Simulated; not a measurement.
# TlBiTe2 under changes of volume

One of the cells (34.186 Å³/atom); the others are scaled copies at fixed shape and fractional positions:

```
CELL_PARAMETERS angstrom
2.26333 1.30673 7.70588
-2.26333 1.30673 7.70588
0.00000 -2.61347 7.70588
ATOMIC_POSITIONS crystal
Bi 0.50000 0.50000 0.50000
Tl 0.00000 0.00000 0.00000
Te 0.25000 0.25000 0.25000
Te 0.75000 0.75000 0.75000
```

| Quantity | Value |
| --- | --- |
| Program | unnamed code |
| Functional | LDA |
| Potentials or basis | built-in PAW |
| Cutoff | 420 eV (not typed: the program's choice for these potentials) |
| k mesh | 7 × 7 × 7 |
| Occupations | fermi-dirac, width 0.05 eV |
| Spin | no spin polarisation |

```csv
volume (Å³/atom),energy over the lowest point (meV/atom),pressure (GPa),gap on the mesh (eV),largest force (eV/Å)
32.135,0.00,-0.5,0.12,0.649
32.819,3.94,-1.4,0.17,0.698
33.502,11.69,-2.2,0.22,0.742
34.186,22.82,-3.0,0.27,0.783
34.870,36.93,-3.6,0.31,0.820
35.553,53.68,-4.2,0.35,0.854
36.237,?,?,?,?
```

Problem. What does the run at 36.237 Å³/atom give?

Solution. Energy over the lowest point 72.75 meV/atom; pressure -4.7 GPa; gap on the mesh 0.38 eV; largest force 0.884 eV/Å.

Worked out: A Birch-Murnaghan fit of order 3 (a polynomial in V^(-2/3)) to the other rows has its minimum at 31.84 Å³/atom, just outside them, with B0 = V·E''(V) = 49 GPa and B' = 4.6 at fixed shape and positions, which overstates the stiffness. It gives 72.79 meV/atom at 36.237 Å³/atom, against the run's 72.75, and -dE/dV = -4.7 GPa, against -4.7. A straight line through the other rows of the gap, of slope 2.29 eV per unit of ln V, extrapolates to 0.40 eV, against the run's 0.38.

Energies are extrapolated to zero smearing.

Caveats: odd divisions of the mesh miss points on the zone boundary, where band edges often lie, so the gap on the mesh can be too wide; spin-orbit coupling is left out, which as a rule narrows the gap of such compounds by several tenths of an eV; the cell's inner coordinates are idealised or old, which leaves forces on the atoms; the PAW data sets come from PBE, with cores solved anew for the run's functional, which leaves a small shift of forces and pressure.

A mesh can miss the band edges.

Cost: 7 timed runs behind this (LDA single point; inputs of 4 atoms) took 6.1 to 9 s of wall time each (median 6.6 s), on 2 threads of Arm Neoverse V1. Launch command: `dft run input.yaml --threads 2 --pin off --max-ram 5632MiB --backend cpu --events-out ev --progress --plain --runs-dir out`. The hosts were shared, so the times are rough. The program was a development build.
